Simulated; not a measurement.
**ZrO2 (Fm-3m), rigid cleavage**

All numbers below come from DFT PBE, scalar-relativistic, plane waves, PAW. Cutoff 420 eV, Γ-centred 7×7×3 k-points, Gaussian smearing of 0.05 eV. No spin polarisation. Energies are free energies at this smearing, counted from the undisturbed cell; pressure is positive in compression.

The undisturbed cell (as given, not relaxed at this level; it stands at 6.8 GPa; this fluorite-type form isn't the usual structure):

```yaml
crystal:
  lattice:
    - [2.53500, -2.53500, 0.00000]
    - [2.53500, 0.00000, -2.53500]
    - [5.07000, 5.07000, 5.07000]
  atoms:
    - { symbol: Zr, position: [0.66667, 0.66667, 0.16668] }
    - { symbol: Zr, position: [0.00000, 0.00000, 0.83335] }
    - { symbol: Zr, position: [0.33333, 0.33333, 0.50002] }
    - { symbol: O, position: [0.66667, 0.66667, 0.41668] }
    - { symbol: O, position: [0.00000, 0.00000, 0.08335] }
    - { symbol: O, position: [0.33333, 0.33333, 0.75002] }
    - { symbol: O, position: [0.66667, 0.66667, 0.91668] }
    - { symbol: O, position: [0.00000, 0.00000, 0.58335] }
    - { symbol: O, position: [0.33333, 0.33333, 0.25002] }
```

The cut lies on the cell's a–b face, a (1 1 1) plane (indices in the standard cell, whose axes needn't be the Cartesian ones shown) of area 11.13 Å², between layers 1.46 Å apart. Vector c is lengthened by d along the normal with the atoms' Cartesian places fixed: one unrelaxed cut a cell.

```tsv
d (Å)	energy (J/m²)
-0.30	1.53
-0.15	0.35
0.00	0.00
0.25	0.17
0.50	0.56
0.75	0.90
1.00	1.14
1.50	1.40
2.00	1.51
3.00	1.57
4.50	1.58
6.00	1.59
```

Task: Predict the traction dE/dd (GPa) at each point.

Result:
```csv
d (Å),traction dE/dd (GPa)
-0.30,-121.6
-0.15,-44.5
0.00,-6.8
0.25,14.4
0.50,15.4
0.75,11.6
1.00,7.8
1.50,3.3
2.00,1.3
3.00,0.2
4.50,0.0
6.00,0.0
```

Run times: 12 of the runs behind this (PBE single point; inputs of 9 atoms) needed 1.3 to 5.2 s of wall time each (median 3.4 s), on 2 threads of Arm Neoverse V1 or Intel Xeon 6975P-C (Granite Rapids). Launch command: `dft run input.yaml --threads 2 --pin off --max-ram 5120MiB --backend cpu --events-out ev --progress --plain --runs-dir out`. The hosts were shared, so the times are rough. The program was a development build.
